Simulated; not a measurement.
## SrGa2: enthalpy under pressure, worked through

Method: DFT PBE, scalar-relativistic, plane waves, PAW. Run with 420 eV cutoff, 12×12×10 k-mesh, Gaussian smearing of 0.10 eV, no spin polarisation.

Starting point, cell and atoms relaxed:

```yaml
crystal:
  lattice:
    - [4.36659, 0.00000, 0.00000]
    - [-2.18329, 3.78157, 0.00000]
    - [0.00000, 0.00000, 4.78583]
  atoms:
    - { symbol: Sr, position: [0.00000, 0.00000, 0.00000] }
    - { symbol: Ga, position: [0.33333, 0.66667, 0.50000] }
    - { symbol: Ga, position: [0.66667, 0.33333, 0.50000] }
```

Cell and atoms were relaxed at each target pressure within the start's symmetry (P6/mmm), at zero temperature; other phases can be more stable under pressure. H = E + PV with P the target; E is the free energy at the smearing used, whose derivative the pressure is, per atom and counted from zero pressure. The mesh named is that at zero pressure; some other pressures ran on another.

| P (GPa) | V (Å³/atom) | E − E0 (meV) | H − H0 (meV) |
| --- | --- | --- | --- |
| 0 | 26.342 | 0.0 | 0.0 |
| 3 | 24.677 | 14.8 | 476.9 |
| 8 | 22.720 | 80.3 | 1214.7 |
| 15 | 19.742 | 273.4 | 2121.7 |
| 30 | 17.117 | 632.9 | 3838.1 |
| 60 | 14.385 | 1364.8 | 6751.9 |

Task: Thermodynamics gives dH/dP = V along a relaxed path. Integrate V over P by the trapezoid rule and compare with the computed enthalpies.

Result: With 1 eV/Å³ = 160.22 GPa, each step adds the mean volume times ΔP / 160.22:
```csv
P (GPa),∫V dP (meV),H − H0 (meV),difference (meV)
3,477.7,476.9,0.8
8,1217.2,1214.7,2.5
15,2144.8,2121.7,23.1
30,3870.2,3838.1,32.2
60,6819.6,6751.9,67.7
```

The rule runs 67.7 meV high at 60 GPa. Between 8 and 15 GPa the cell collapses within the same symmetry (a 4.23 → 4.37 Å, b 4.23 → 4.37 Å, c 4.41 → 3.58 Å), so V falls steeply somewhere between these two points, and the points alone don't tell where.

Task: At 60 GPa, how much of the enthalpy change is stored energy and how much is the PV term?

Result: E rises by 1365 meV/atom and PV is 60 × 14.385 / 160.22 = 5387 meV/atom, so PV makes 80 % of ΔH. So between rival structures at high pressure a small difference in volume can outweigh the difference in energy: 1 % of this volume is worth 53.9 meV/atom at this pressure.

Task: What bulk modulus do the lowest pressures give, and how is the compression shared among the axes?

Result: From the pressures that the runs reached, -3.00 GPa (28.886 Å³) and 3.01 GPa (24.677 Å³), B = −ΔP/Δln V = 6.01 / 0.1575 = 38 GPa, a mean over that range. The linear compressibilities −Δln(length)/ΔP are 6.63 along a, 6.63 along b, 12.94 along c (in TPa⁻¹). With fixed angles they add up to 1/B: 26.21 against 26.21. Softest: c, at 49 % of the volume change per axis.

Cost: 7 of the runs behind this (inputs of 3 atoms) took 13 to 24 s of wall time each (median 18 s), on one thread (processor not recorded). Among them: PBE cell relaxation, 14 s. The program was a development build.
